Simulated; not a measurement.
Input of a run:

The input input.yaml:

```yaml
crystal:
  lattice:
    - [1.634, -4.9685, 0.0]
    - [1.634, 4.9685, 0.0]
    - [0.0, 0.0, 4.101]
  atoms:
    - { symbol: Zr, position: [0.3609, 0.6391, 0.75] }
    - { symbol: Zr, position: [0.6391, 0.3609, 0.25] }
    - { symbol: Ni, position: [0.0817, 0.9183, 0.75], spin: 0.46 }
    - { symbol: Ni, position: [0.9183, 0.0817, 0.25], spin: 0.69 }
hamiltonian:
  xc: pbesol
  pseudopotentials: { kind: paw }
magnetization:
  spin_polarized: true
kpoints:
  mp_grid: { grid: [9, 9, 7] }
scf:
  occupations: { method: fermi_dirac, width: 0.05 }
output:
  forces: true
  stress: true
  eigenvalues: true
  write_density: true
  write_potential: true
  elf: true
  volumetric_format: npy
```

Potentials or basis: built-in PAW.

Command:

```bash
$ dft run input.yaml --threads 2 --pin off --max-ram 5632MiB --backend cpu --events-out ev --progress --plain --runs-dir out
```

Predict the net moment.

0.00 μB per cell.

What does it give for the band gap on the k mesh?

None (metal or under the smearing width).

Stress tensor (GPa, compression positive):
```
-3.80  0.00  0.00
 0.00 -4.24  0.00
 0.00  0.00 -5.32
```

Caveat: the PAW data sets come from PBE, with cores solved anew for the run's functional, which leaves a small shift of forces and pressure; the starting moments weren't kept.
